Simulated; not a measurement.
# Generalised stacking fault in Al$_{2}$O$_{3}$

Computed with DFT LDA, scalar-relativistic, plane waves, PAW. Cutoff 420 eV, Γ-centred 8×5×3 k-points, Gaussian smearing of 0.05 eV. No spin polarisation. Energies are free energies at this smearing, counted from the undisturbed cell; pressure is positive in compression.

The starting cell (relaxed at this level; this form isn't the usual structure):

```yaml
crystal:
  lattice:
    - [0.00000, 0.00000, -2.97459]
    - [-4.59259, 0.00000, 0.00000]
    - [0.00000, 9.57312, 0.00000]
  atoms:
    - { symbol: Al, position: [0.50000, 0.58612, 0.74650] }
    - { symbol: Al, position: [0.50000, 0.41388, 0.08450] }
    - { symbol: Al, position: [0.00000, 0.08612, 0.58450] }
    - { symbol: Al, position: [0.00000, 0.91388, 0.24650] }
    - { symbol: O, position: [0.50000, 0.26844, 0.63819] }
    - { symbol: O, position: [0.00000, 0.00000, 0.41550] }
    - { symbol: O, position: [0.00000, 0.23156, 0.13819] }
    - { symbol: O, position: [0.00000, 0.76844, 0.69281] }
    - { symbol: O, position: [0.50000, 0.73156, 0.19281] }
    - { symbol: O, position: [0.50000, 0.50000, 0.91550] }
```

The cut lies on the cell's a–b face, a (0 1 0) plane (indices in the standard cell, whose axes needn't be the Cartesian ones shown) of area 13.66 Å², between layers 1.62 Å apart. Vector c is tilted by f times 1·a − 1·b (length 5.472 Å) with the atoms' Cartesian places fixed: one unrelaxed fault a cell.

| f | γ (mJ/m²) |
| --- | --- |
| 0.0000 | 0 |
| 0.0833 | 372 |
| 0.1667 | 1510 |
| 0.2500 | 2873 |
| 0.3333 | 3963 |
| 0.4167 | 4630 |
| 0.5000 | 4867 |
| 0.5833 | 4535 |
| 0.6667 | 3461 |
| 0.7500 | 1929 |
| 0.8333 | 707 |
| 0.9167 | 179 |

Question: Predict the shear traction, the slope of γ along the slip (GPa) at each point.

Answer:
| f | shear traction, the slope of γ along the slip (GPa) |
| --- | --- |
| 0.0000 | 0.0 |
| 0.0833 | 17.5 |
| 0.1667 | 29.9 |
| 0.2500 | 28.0 |
| 0.3333 | 19.4 |
| 0.4167 | 10.0 |
| 0.5000 | -0.1 |
| 0.5833 | -15.4 |
| 0.6667 | -30.7 |
| 0.7500 | -33.3 |
| 0.8333 | -18.6 |
| 0.9167 | -6.7 |

Cost: 12 runs of about 3 core-minutes in all, on Intel Xeon Platinum 8488C (Sapphire Rapids) (shared hosts).